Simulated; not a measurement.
SnTe:

```
Te Sn
1.0
     0.00000    3.15085    3.15085
     3.15085    0.00000    3.15085
     3.15085    3.15085    0.00000
Te Sn
1 1
Direct
  0.50000 0.50000 0.50000
  0.00000 0.00000 0.00000
```

Base run:

| Property | Result |
| --- | --- |
| Program | unnamed code |
| Functional | PBE |
| Potentials or basis | all-electron LAPW, scalar-relativistic |
| Cutoff | 185 eV (chosen from the basis error) |
| Basis error allowed | 0.001 eV/atom |
| k mesh | 7 × 7 × 7 |
| Occupations | fermi-dirac, width 0.05 eV |
| Spin | no spin polarisation |

Its results: pressure 2.2 GPa.

After a change of settings the same cell gave: pressure -0.4 GPa. Which change was it?
A. functional from PBE to LDA
B. functional from PBE to r2SCAN
C. functional from PBE to PBEsol

C.

PBEsol binds more tightly than PBE, so the same cell stands under less pressure.

Time and hardware: 4 timed runs behind this (inputs of 2 atoms) needed 8.4 to 13 s of wall time each, on one thread of AMD EPYC 7R43 (Zen 3) or Intel Xeon 6975P-C (Granite Rapids). The hosts were shared with other jobs. The program was a development build.
